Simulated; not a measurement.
## CaZn2P2 (P-3m1): zone-centre phonons and dielectric response

Perturbation theory with PBEsol in a PAW code on the PBEsol cell, ground state and force constants on a 6×6×4 mesh. The values are computed, spin-unpolarised, and not measurements.

The symmetry is P-3m1 (No. 164, trigonal); a = 3.984 Å, c = 6.726 Å in the conventional setting, 18.49 Å³ an atom. Around Ca lie 6 P at 2.90 Å; around Zn lie 4 P at 2.41–2.50 Å; around P lie 4 Zn at 2.41–2.50 Å and 3 Ca at 2.90 Å.

```cif
data_structure
_symmetry_space_group_name_H-M 'P-3m1'
_symmetry_Int_Tables_number 164
_cell_length_a 3.9844
_cell_length_b 3.9844
_cell_length_c 6.7258
_cell_angle_alpha 90.000
_cell_angle_beta 90.000
_cell_angle_gamma 120.000
_cell_volume 92.47
loop_
_atom_site_label
_atom_site_type_symbol
_atom_site_symmetry_multiplicity
_atom_site_Wyckoff_symbol
_atom_site_fract_x
_atom_site_fract_y
_atom_site_fract_z
_atom_site_occupancy
Ca1 Ca 1 a 0.00000 0.00000 0.00000 1
Zn1 Zn 2 d 0.33333 0.66667 0.63332 1
P1 P 2 d 0.33333 0.66667 0.26138 1
```

Optical modes without the longitudinal term:

| ω (cm⁻¹) | degeneracy | IR intensity, summed over the level ((D/Å)²/amu) |
| --- | --- | --- |
| 88 | 2 | 0.00 |
| 136 | 1 | 0.00 |
| 157 | 2 | 1.02 |
| 218 | 1 | 21.85 |
| 229 | 1 | 2.20 |
| 278 | 2 | 35.97 |
| 285 | 2 | 0.00 |
| 297 | 1 | 0.00 |

The zone-centre optical frequencies run from 88 to 297 cm⁻¹, none imaginary (the rest of the zone wasn't tested). With the long-range field the highest mode reaches 337 cm⁻¹. By the program's warning the force constants, and with them frequencies and ε⁰, aren't converged on this mesh. Of the real levels 4 are infrared active, the strongest at 278 cm⁻¹.

ε∞: 11.43 along x and y, 11.17 along z. With the ions relaxed, ε⁰ is 17.3 along x and y, 22.7 along z. Born charges, averaged over directions: Ca +2.66, Zn +1.73, P -3.06 e.

For comparison, on the r2SCAN cell the mean ε∞ is 9.63 with r2SCAN (ground state on 6×6×4; least gap 1.12 eV), 10.99 with PBE (ground state on 6×6×4; least gap 0.84 eV).

Time and hardware: 8 timed runs behind this took 5.7 s to 3.9 min of wall time each (median 14 s), on 2 threads of AMD EPYC 7R13 (Zen 3). Of these: PBE band structure (5 atoms), 5.7 s; PBE relaxation (5 atoms), 6.3 s; PBEsol relaxation (5 atoms), 7.8 s; r2SCAN single point (5 atoms), 10 s; r2SCAN relaxation (5 atoms), 18 s; PBEsol phonon run, 3.7 min. Launch command: `dft run input.yaml --threads 2 --pin off --max-ram 20275MiB --backend cpu --events-out ev --progress --plain --runs-dir out`. Each time covers all that its run computed. The hosts were shared with other jobs. The program was a development build.
